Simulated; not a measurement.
Runs of the program on HgS. It takes space group Fm-3m (No. 225, cubic). Conventional cell: a = 5.582 Å, b = 5.582 Å, c = 5.582 Å, α = 90.00°, β = 90.00°, γ = 90.00°. Around Hg (site symmetry m-3m) lie 6 S at 2.79 Å. S (site symmetry m-3m) is surrounded by 6 Hg at 2.79 Å. Measurements of this composition are mostly on another form, of space group No. 152.

| task | level | cell | k mesh | cutoff (eV) | smearing | basis error allowed | mesh quality | gap on the mesh (eV) | pressure (GPa) |
| --- | --- | --- | --- | --- | --- | --- | --- | --- | --- |
| elastic constants | PBEsol | as given | 6 × 6 × 6 | 216 | fermi-dirac 0.05 eV | 0.001 eV/atom | coarse | none | -4.6 |
| single point | PBE | as given | 8 × 8 × 8 | 202 | gaussian 0.1 eV | 0.001 eV/atom | not flagged | none | (a) |
| relaxation of cell and atoms | BLYP | relaxed | 8 × 8 × 8 | - | fermi-dirac 0.05 eV | 0.001 eV/atom | not flagged | - | 0.0 |
| single point | PBE | as given | 3 × 3 × 3 | 172 | fermi-dirac 0.04 eV | 0.004 eV/atom | coarse | none | 2.2 |
| single point | PBE | as given | 8 × 8 × 8 | 202 | gaussian 0.024 eV | 0.001 eV/atom | not flagged | none | -0.7 |

Alike in all rows: potentials or basis all-electron LAPW, scalar-relativistic; no spin polarisation.

Task: Fill in the values left out.

Result: (a) -0.6.

Caveats: some runs use coarse meshes; the k mesh is thin for a metal, which can move the energy by tens of meV per atom (some runs); a metal's response needs a denser mesh (some runs); the cell is more than 3 GPa from zero pressure, which shifts response properties (some runs); the elastic tensor has a negative eigenvalue, so either the cell is unstable as it stands or the mesh is too thin (some runs).

A k mesh can miss the band edges, and the runs leave out spin-orbit coupling on Hg.

A gap of «none» marks a metal or a gap under the smearing width.

Wall times with 2 atoms in the input: PBE single point (3 runs), 2.4 to 6.1 s each; BLYP cell relaxation, 20 s; PBEsol elastic-constant run, 35 s. They ran on one thread of Arm Neoverse V2. Launch command: `dft run input.yaml --threads 1 --pin off --max-ram 3072MiB --backend cpu --events-out ev --progress --plain --runs-dir out`. This isn't a like-for-like benchmark. The hosts were shared, so the times are rough. The program was a development build.
